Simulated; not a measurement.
## EuHg₂ in the AlB2-type structure

Method: PBEsol, scalar-relativistic; collinear spin; PAW, 420 eV, 8×8×6 k-mesh, Gaussian smearing of 0.05 eV; PAW files: the program's generated set soft_2.

```cif
data_structure
_symmetry_space_group_name_H-M 'P6/mmm'
_symmetry_Int_Tables_number 191
_cell_length_a 4.9471
_cell_length_b 4.9471
_cell_length_c 3.5508
_cell_angle_alpha 90.000
_cell_angle_beta 90.000
_cell_angle_gamma 120.000
_cell_volume 75.26
loop_
_atom_site_label
_atom_site_type_symbol
_atom_site_symmetry_multiplicity
_atom_site_Wyckoff_symbol
_atom_site_fract_x
_atom_site_fract_y
_atom_site_fract_z
_atom_site_occupancy
Eu1 Eu 1 a 0.00000 0.00000 0.00000 1
Hg1 Hg 2 d 0.33333 0.66667 0.50000 1
```

The start was a prototype's sites filled with these elements; the Crystallography Open Database holds the compound in this structure.

The cell is relaxed to zero pressure at this level.

The run used a cell of 3 atoms; the mesh refers to it.

```json
{
  "Volume": "25.09 Å³/atom",
  "Magnetic state": "ferromagnetic (the only order tried)",
  "Site spin moments": "Eu 6.80 μB",
  "Spin moment of the cell": "6.99 μB",
  "f electrons (orthogonalised atomic orbitals)": "Eu 6.85",
  "Formation energy from the elements (0 K, uncorrected)": "-0.58 eV/atom"
}
```

Question: Fill in the band gap (PBEsol).

Answer: zero (metallic).

**What was measured.** A cell as deposited of hexagonal EuHg2 (space group P6/mmm), temperature not stated, from the Crystallography Open Database (1964), has a, c = 4.970, 3.705 Å and 26.42 Å³/atom.

**Against experiment.** PBEsol gives 4.947, 3.551 Å and 25.09 Å³/atom, −5.0 % in volume (−1.7 % in length) from the database's cell. The axes miss by −0.5 %, −4.2 %. That is a large miss for PBEsol, or the entry is off. Spin–orbit coupling, left out, also moves the volume of such heavy elements' compounds.

Without a U the 4f levels of Eu lie too near the Fermi level, so their share of the states there, and what hangs on it, is overstated. No spin–orbit coupling, a notable omission for heavy elements. The run wasn't fully tested for a lower electronic state. Site moments are of spin, integrated over atomic spheres. No antiparallel order was tried.

Cost: 5 of the runs behind this (inputs of 3 atoms) took 15 to 21 s of wall time each (median 19 s), on 4 threads (processor not recorded). Launch command: `dft run input.yaml --threads 4 --pin off --max-ram 4096MiB --backend cpu --events-out ev --progress --plain --runs-dir out`. The program was a development build.
